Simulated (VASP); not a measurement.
## SrTe: band structure with PBE-EpsX

The system is SrTe.

```
Te Sr
1.0
     4.08792    0.00000    0.00000
     0.00000    4.08792    0.00000
     0.00000    0.00000    4.08792
Te Sr
1 1
Direct
  0.50000 0.50000 0.50000
  0.00000 0.00000 0.00000
```

The cell comes from a database or a generator and needn't be the stable form of this composition.

```json
{
  "Program": "VASP 6.6.1",
  "Task": "band structure",
  "Functional": "PBE-EpsX",
  "Potentials or basis": "VASP PAW PBE potentials, release 64 (Te, Sr_sv)",
  "Cutoff": "520 eV",
  "k mesh": "4 × 4 × 4",
  "Occupations": "gaussian, width 0.02 eV",
  "Spin": "no spin polarisation",
  "Grid for exact exchange (PRECFOCK)": "Fast",
  "Exchange at q = 0": "truncated",
  "Share of exact exchange": "0.1091",
  "Further INCAR settings": "ALGO = Normal; EDIFF = 1e-06"
}
```

```
Pressure                : 0.0 GPa
Band gap on the k mesh  : 1.01 eV, direct
Band gap along the path : 1.01 eV, direct
```

Levels at the corners of the path, in eV from the valence-band top:
| point | band 4 | band 5 | band 6 | band 7 | band 8 | band 9 | band 10 | band 11 | band 12 |
| --- | --- | --- | --- | --- | --- | --- | --- | --- | --- |
| Γ | -18.64 | -11.52 | -0.78 | -0.78 | -0.78 | 1.49 | 1.49 | 2.25 | 5.33 |
| X | -18.62 | -10.81 | -4.48 | -1.00 | -1.00 | 2.49 | 4.72 | 5.54 | 5.71 |
| X | -18.62 | -10.81 | -4.48 | -1.00 | -1.00 | 2.49 | 4.72 | 5.53 | 5.72 |
| M | -18.60 | -10.61 | -3.13 | -3.13 | 0.00 | 1.01 | 3.46 | 3.69 | 3.69 |
| M | -18.60 | -10.61 | -3.13 | -3.13 | 0.00 | 1.01 | 3.46 | 3.69 | 3.69 |
| Γ | -18.64 | -11.52 | -0.78 | -0.78 | -0.78 | 1.49 | 1.49 | 2.25 | 5.33 |
| Γ | -18.64 | -11.52 | -0.78 | -0.78 | -0.78 | 1.49 | 1.49 | 2.25 | 5.33 |
| R | -18.76 | -10.09 | -3.42 | -3.42 | -3.42 | 3.90 | 3.90 | 3.90 | 7.01 |
| R | -18.76 | -10.09 | -3.42 | -3.42 | -3.42 | 3.90 | 3.90 | 3.90 | 7.04 |
| X | -18.62 | -10.81 | -4.48 | -1.00 | -1.00 | 2.49 | 4.72 | 5.53 | 5.72 |
| M | -18.60 | -10.61 | -3.13 | -3.13 | 0.00 | 1.01 | 3.46 | 3.69 | 3.69 |
| R | -18.76 | -10.09 | -3.42 | -3.42 | -3.42 | 3.90 | 3.90 | 3.90 | 7.09 |

Run time: 13 min on 1 thread of Intel(R) Xeon(R) Platinum 8488C (Sapphire Rapids), on a shared host, peak memory 0.25 GiB.

Caveat: the PAW data sets were made with another functional, which shifts forces and pressure a little; spin-orbit coupling is left out, which moves the levels of the heavy elements.
